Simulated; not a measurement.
Debugging a calculation of the elastic constants of PbSe, space group Pm-3m (the DFT code, driven from Python).

`pbse.vasp`
```text
PbSe
1.0
   3.78432200    0.00000000    0.00000000
   0.00000000    3.78432200    0.00000000
   0.00000000    0.00000000    3.78432200
Pb Se
1 1
Direct
   0.00000000    0.00000000    0.00000000
   0.50000000    0.50000000    0.50000000
```

`elastic.py`:
```python
"""Stiffness tensor and moduli of PbSe."""

import dft as az
from ase.io import read
import numpy as np

params = {
    "xc": "PBEsol",
    "smearing": "Fixed",
    "mesh": (6, 6, 6),
}


def main() -> None:
    atoms = read("pbse.vasp", format="vasp")
    system = az.Crystal.from_ase(atoms)

    calc = (
        system.calculation()
        .basis(38 * az.Ry)
        .functional(params["xc"])
        .occupations(params["smearing"])
        .kpoints(*params["mesh"])
    )
    done = calc.elastic("clamped_ion").run(threads=1)
    elastic = done.elastic

    print(np.array2string(np.round(elastic.c_gpa, 1) + 0.0, suppress_small=True))
    print("Voigt stress of the unstrained cell (GPa, tension positive):", np.round(elastic.sigma0_gpa, 3) + 0.0)
    print("smallest eigenvalue of C:", round(elastic.stability.min_eigenvalue_gpa, 1), "GPa; tensor positive definite:", elastic.stability.min_eigenvalue_gpa > 0)
    # averaged moduli need a positive definite tensor
    if elastic.stability.min_eigenvalue_gpa > 0:
        m = elastic.moduli
        print(f"K = {m.k_hill_gpa:.1f}, G = {m.g_hill_gpa:.1f}, E = {m.youngs_gpa:.1f} GPa, Poisson ratio {m.poisson:.3f}, K/G = {m.k_hill_gpa / m.g_hill_gpa:.2f}")
        S = np.linalg.inv(elastic.c_gpa)
        print("Young modulus along x, y, z (GPa):", np.round(1 / np.diag(S)[:3], 1))
        print("linear compressibility along x, y, z (1/TPa):", np.round(1000 * S[:3, :3].sum(axis=1), 2))


if __name__ == "__main__":
    main()
```

```console
$ python elastic.py
RunWarning: iter 1: σ=0 fill of 15 bands saw a band overlap (occupied 9.5636 eV > unoccupied 8.7173 eV) — on an unconverged iterate often a transient of an unconverged empty band; one that stands at the close is told there (band_overlap_at_count); if the run fails to converge, the spectrum is likely genuinely metallic [...]
RunWarning: the bands overlap at the fill by count (15 filled at each k-point of a channel): the highest filled level, 9.568804 eV at k-index 10, stands 0.8590 eV over the lowest empty one, 8.709775 eV at k-index 19, so that a fill of the lowest levels lies lower and no gap is reported. A metal, or a carrier in a [...]
[[103.   20.3  20.3   0.    0.    0. ]
 [ 20.3 103.   20.3   0.    0.    0. ]
 [ 20.3  20.3 103.    0.    0.    0. ]
 [  0.    0.    0.    5.6   0.    0. ]
 [  0.    0.    0.    0.    5.6   0. ]
 [  0.    0.    0.    0.    0.    5.6]]
Voigt stress of the unstrained cell (GPa, tension positive): [2.461 2.461 2.461 0.    0.    0.   ]
smallest eigenvalue of C: 5.6 GPa; tensor positive definite: True
K = 47.8, G = 14.2, E = 38.9 GPa, Poisson ratio 0.365, K/G = 3.36
Young modulus along x, y, z (GPa): [96.4 96.4 96.4]
linear compressibility along x, y, z (1/TPa): [6.97 6.97 6.97]
```
(Warnings from the package without file and line, shortened, repeats left out.)

No error stopped it. What is wrong with the input all the same?

The fault: fixed occupations, though the bands overlap at this level of theory. The change:

`elastic.py`:
```python
"""Stiffness tensor and moduli of PbSe."""

import dft as az
from ase.io import read
import numpy as np

params = {
    "xc": "PBEsol",
    "smearing": "fermi_dirac",
    "sigma": 0.1,
    "mesh": (6, 6, 6),
}


def main() -> None:
    atoms = read("pbse.vasp", format="vasp")
    system = az.Crystal.from_ase(atoms)

    calc = (
        system.calculation()
        .basis(38 * az.Ry)
        .functional(params["xc"])
        .occupations(params["smearing"], width=params["sigma"])
        .kpoints(*params["mesh"])
    )
    done = calc.elastic("clamped_ion").run(threads=1)
    elastic = done.elastic

    print(np.array2string(np.round(elastic.c_gpa, 1) + 0.0, suppress_small=True))
    print("Voigt stress of the unstrained cell (GPa, tension positive):", np.round(elastic.sigma0_gpa, 3) + 0.0)
    print("smallest eigenvalue of C:", round(elastic.stability.min_eigenvalue_gpa, 1), "GPa; tensor positive definite:", elastic.stability.min_eigenvalue_gpa > 0)
    # averaged moduli need a positive definite tensor
    if elastic.stability.min_eigenvalue_gpa > 0:
        m = elastic.moduli
        print(f"K = {m.k_hill_gpa:.1f}, G = {m.g_hill_gpa:.1f}, E = {m.youngs_gpa:.1f} GPa, Poisson ratio {m.poisson:.3f}, K/G = {m.k_hill_gpa / m.g_hill_gpa:.2f}")
        S = np.linalg.inv(elastic.c_gpa)
        print("Young modulus along x, y, z (GPa):", np.round(1 / np.diag(S)[:3], 1))
        print("linear compressibility along x, y, z (1/TPa):", np.round(1000 * S[:3, :3].sum(axis=1), 2))


if __name__ == "__main__":
    main()
```

After the fix:

```console
$ python elastic.py
[[73.2 26.1 26.1  0.   0.   0. ]
 [26.1 73.2 26.1  0.   0.   0. ]
 [26.1 26.1 73.2  0.   0.   0. ]
 [ 0.   0.   0.   7.9  0.   0. ]
 [ 0.   0.   0.   0.   7.9  0. ]
 [ 0.   0.   0.   0.   0.   7.9]]
Voigt stress of the unstrained cell (GPa, tension positive): [3.148 3.148 3.148 0.    0.    0.   ]
smallest eigenvalue of C: 7.9 GPa; tensor positive definite: True
K = 41.8, G = 12.5, E = 34.0 GPa, Poisson ratio 0.364, K/G = 3.36
Young modulus along x, y, z (GPa): [59.4 59.4 59.4]
linear compressibility along x, y, z (1/TPa): [7.97 7.97 7.97]
```

What to keep in mind:
- For a metal this k-point mesh is coarse: on a finer one energies can move by several to tens of meV an atom and pressures by half a GPa or more, differences at one mesh by less.
- A positive definite tensor excludes instabilities under uniform strain alone; phonons elsewhere in the zone can still be imaginary.
- The cell stands under -3.1 GPa at these settings.
- Spin-orbit coupling, which matters for elements this heavy, is left out.
- This cell is a computed structure, which may not be the phase found in nature.
- The constants belong to the cell that was strained; where it wasn't relaxed first it may be under stress.
- It ran for 52 s on 1 thread of Arm Neoverse N1 (shared host), peak memory 0.5 GiB.

(A comment or docstring line of the script was reworded after the run, the code is as it ran.)
